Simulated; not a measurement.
Crystal: HgPt.

```
Hg Pt
1.0
     2.97100    0.00000    0.00000
     0.00000    2.97100    0.00000
     0.00000    0.00000    3.82500
Hg Pt
1 1
Cartesian
  0.0000 0.0000 0.0000
  1.4855 1.4855 1.9125
```

| Quantity | Value |
| --- | --- |
| Program | unnamed code |
| Task | relaxation of cell and atoms |
| Functional | PBEsol |
| Potentials or basis | built-in PAW |
| Cutoff | 420 eV (not typed: the program's choice for these potentials) |
| k mesh | 9 × 9 × 7 |
| Occupations | fermi-dirac, width 0.05 eV |
| Spin | no spin polarisation |

At the start: volume 16.88 Å³/atom.

Problem. How do energy, volume and symmetry change on relaxing?

Solution. It ends after 4 steps and the volume is 17.17 Å³/atom (+1.7 %); space group P4/mmm (No. 123, to 0.05 Å).

Step by step:
| step | energy change (eV) | largest force (eV/Å) | volume (Å³) |
| --- | --- | --- | --- |
| 1 | 0.0000 | 0.0000 | 33.76 |
| 2 | -0.0052 | 0.0000 | 34.38 |
| 3 | -0.0052 | 0.0000 | 34.33 |
| 4 | -0.0054 | 0.0000 | 34.33 |

Final structure:
```
CELL_PARAMETERS angstrom
2.98652 0.00000 0.00000
0.00000 2.98652 0.00000
0.00000 0.00000 3.84898
ATOMIC_POSITIONS crystal
Hg 0.00000 0.00000 0.00000
Pt 0.50000 0.50000 0.50000
```

Caveat: the plane-wave basis is chosen anew once the cell has moved, so the energies of steps on either side of that aren't comparable; the PAW data sets come from PBE, with cores solved anew for the run's functional, which leaves a small shift of forces and pressure.

Timing: the PBEsol cell relaxation behind this (2 atoms in its input) needed 11 s (wall time) on 2 threads of Arm Neoverse N1, with a peak memory of 0.34 GiB. Launch command: `dft run input.yaml --threads 2 --pin off --max-ram 5632MiB --backend cpu --events-out ev --progress --plain --runs-dir out`. The host was shared, so the time is rough. The program was a development build.
